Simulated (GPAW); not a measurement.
Crystal: Ir.

```xyz
2
Lattice="2.7514 0.0000 0.0000 -1.3757 2.3828 0.0000 0.0000 0.0000 4.4623" Properties=species:S:1:pos:R:3 pbc="T T T"
Ir    0.0000    1.5885    1.1156
Ir    1.3757    0.7943    3.3467
```

This isn't the form of Ir at room conditions, which is fcc.

```yaml
Program: GPAW 26.7.0
Task: relaxation of cell and atoms
Functional: PBEsol
Dispersion: D3(BJ)
Potentials_or_basis: PAW data sets generated in the run's folder for this functional
Cutoff: 600 eV
Basis: pw
k_mesh: 8 × 8 × 5
Occupations: fermi-dirac, width 0.05 eV
Spin: no spin polarisation
```

At the start: pressure -20.2 GPa; volume 14.63 Å³/atom.

Task: Where does the relaxation end?

Result: Over 6 steps the energy falls by 54.9 meV/atom and the volume is 13.81 Å³/atom (-5.6 %); space group P6_3/mmc (No. 194, to 0.05 Å).

Step by step:
| step | energy change (eV) | largest force (eV/Å) | pressure (GPa) | volume (Å³) |
| --- | --- | --- | --- | --- |
| 1 | 0.0000 | 0.0000 | -20.22 | 29.25 |
| 2 | -0.0982 | 0.0000 | -7.07 | 28.12 |
| 3 | -0.1095 | 0.0000 | 0.72 | 27.56 |
| 4 | -0.1097 | 0.0000 | 0.00 | 27.61 |
| 5 | -0.1098 | 0.0000 | -0.05 | 27.61 |
| 6 | -0.1098 | 0.0000 | -0.03 | 27.61 |

Final structure:
```
Ir
1.0
     2.70233    0.00000    0.00000
    -1.35116    2.34029    0.00000
     0.00000    0.00000    4.36609
Ir
2
Direct
  0.33333 0.66667 0.25000
  0.66667 0.33333 0.75000
```

Caveat: the real-space grid changes only in steps as the cell moves; pairwise dispersion overbinds metals, which lowers pressure and volume.

Run time: the PBEsol+D3(BJ) cell relaxation behind this (2 atoms in its input) took 56 s on one thread of AMD EPYC 7R43 (Zen 3). The host was shared with other jobs, which can slow a run.
